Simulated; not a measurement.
Method: DFT PBE, scalar-relativistic, plane waves, PAW. Settings: cutoff 420 eV, Γ-centred meshes no coarser than 0.19 Å⁻¹ for metals and 0.3 Å⁻¹ for insulators (2π included), Gaussian smearing.

All energies are static (0 K, no zero-point motion). Only the structures computed here compete, so a lower one can exist. No run is spin-polarised.

Q: Which of these relaxed structures of NbInO₄ is the lowest in energy?
A.

```
Nb In O
1.0
     4.89504    0.00000    0.00000
     0.00000    5.87543    0.00000
    -0.09429    0.00000    5.19919
Nb In O
2 2 8
Direct
  0.00000 0.17621 0.25000
  0.00000 0.82379 0.75000
  0.50000 0.68060 0.25000
  0.50000 0.31940 0.75000
  0.25894 0.62160 0.90009
  0.74106 0.62160 0.59991
  0.74106 0.37840 0.09991
  0.25894 0.37840 0.40009
  0.21313 0.89660 0.43818
  0.78687 0.89660 0.06182
  0.78687 0.10340 0.56182
  0.21313 0.10340 0.93818
```

B.

```
Nb In O
1.0
    -3.49579    3.49579    3.44178
     3.49579   -3.49579    3.44178
     3.49579    3.49579   -3.44178
Nb In O
2 2 8
Direct
  0.25000 0.75000 0.50000
  0.50000 0.50000 0.00000
  0.75000 0.25000 0.50000
  0.00000 0.00000 0.00000
  0.12484 0.33119 0.79366
  0.08119 0.78753 0.70634
  0.53753 0.33119 0.20634
  0.08119 0.37484 0.29366
  0.62516 0.91881 0.70634
  0.66881 0.87516 0.20634
  0.21247 0.91881 0.29366
  0.66881 0.46247 0.79366
```

A: A. The P2/c (No. 13) one; the other lies 163 meV/atom higher.

Wall time of the runs, where recorded: PBE cell relaxation (5 runs), 5.4 s to 4.2 min each on 1 to 4 threads; PBE relaxation (2 atoms), 87 s on one thread. They ran on various AMD EPYC and Intel Xeon processors (where recorded). The times give a sense of scale, and aren't a controlled comparison. Some hosts were shared, and the program was a development build.
